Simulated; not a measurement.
Notes on BeF2

```
Be F
1.0
     4.69887    0.00000    0.00000
    -2.34944    4.06934    0.00000
     0.00000    0.00000    5.19703
Be F
3 6
Direct
  0.47000 0.00000 0.33330
  0.00000 0.47000 0.66663
  0.53000 0.53000 0.99997
  0.41900 0.26900 0.21300
  0.73100 0.15000 0.54633
  0.85000 0.58100 0.87967
  0.26900 0.41900 0.78700
  0.15000 0.73100 0.45367
  0.58100 0.85000 0.12033
```

The numbers come from plane-wave PAW DFT: PBE, no spin polarisation, 420 eV, 6×6×5 Γ-centred k points, fermi-dirac occupations (width 0.1 eV). Nothing was relaxed.

Stress: The pressure is 6.0 GPa (compression positive), so with the atoms held at these fractions the cell would first expand.
Formation energy: -3.24 eV an atom against the elements' usual phases (free molecules for gases, crystals otherwise, with no correction for O₂ or N₂), so it is bound against them; other compounds may still compete. Relaxing would lower it.
Electronic structure: The gap is 8.58 eV, indirect (the least direct gap found is 8.74 eV). A semilocal functional usually gives too small a gap.
Forces: The largest is on F8 (and as large on other atoms): 0.36 eV/Å, components (-0.33, 0.04, -0.14). It makes 107° with the line to a nearest neighbour, Be1 at 1.53 Å.
Band edges: Within 0.7 eV of the edges, the states project mainly on F p (99 %) below the gap and on Be s (71 %) and F s (19 %) above it.

Origin: a database entry at a rescaled volume.

Cost: the run behind this (9 atoms in its input) needed 2.5 min of wall time on one thread (processor not recorded). The program was a development build.
